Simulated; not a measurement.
Here is a calculation.

File run.py:

```python
import json

import ase.io
import numpy as np

import dft as az

atoms = ase.io.read("POSCAR", format="vasp")

calculation = (
    az.Crystal.from_ase(atoms)
    .calculation()
    .kpoints(6, 6, 6)
    .functional("blyp")
    .pseudopotentials(kind="nc")
    .occupations(method="fermi_dirac", width=0.15)
    .density()
    .potential()
    .output_files(volumetric_format="npy")
    .electron_localization_function()
    .forces()
    .stress()
    .band_table(publish=True)
)
outcome = calculation.run(threads=2, events_out="events.jsonl")

report = outcome.report
for line in open("events.jsonl"):
    event = json.loads(line)
    if event["event"] == "scf_iter":
        d = event["data"]
        print(f"SCF {d['iter']:3d}  HF = {d['harris_foulkes_ev']:.6f} eV  dr2 = {d['dr2_ev']:.2e} eV")
    elif event["event"] in ("relax_step", "md_step"):
        d = event["data"]
        print(f"{event['event']} {d['step']:3d}  E = {d['lagrangian_ev']:.6f} eV")
np.set_printoptions(precision=5, suppress=True, linewidth=110)
print("converged:", report["converged"], "after", report["n_iterations"], "iterations")
print(f"free energy {report['free_energy_ev']:.6f} eV, Fermi level {report['fermi_energy_ev']:.4f} eV")
for key in ("band_edges_ev", "magnetization_mub", "site_moments_mub", "site_moments_nc_mub", "forces_ev_ang",
                "stress_gpa"):
    if report.get(key) is not None:
        print(key, np.array(report[key]), sep="\n")
```

The input POSCAR:

```
CdTe
1.0
    0.0111140000      3.2098420000      3.1588610000
    3.2560170000      0.0079060000      3.1620690000
    3.2568480000      3.2138800000      0.0070750000
Te Cd
1 1
Direct
    0.7500000000      0.7500000000      0.7500000000
    0.0000000000      0.0000000000      0.0000000000
```

Potentials or basis: NC.

Launch:

```console
$ python run.py
```

**Question.** Estimate the largest force.

**Answer.** 0.041 eV/Å.

**Question.** What does it give for the pressure?

**Answer.** 6.9 GPa.

**Question.** What does it give for the band gap on the k mesh?

**Answer.** 0.71 eV, direct.

Forces in eV/Å, atoms in the order of the input:
```
Te   0.010  0.026  0.030
Cd  -0.010 -0.026 -0.030
```

Caveat: the potentials were made for another functional, which shifts forces and pressure; spin-orbit coupling is left out, which moves the levels of the heavy elements.

Run time: the run behind this (2 atoms in its input) needed 42 s (wall time) on 2 threads of Arm Neoverse V1. The host was shared, and the program was a development build.
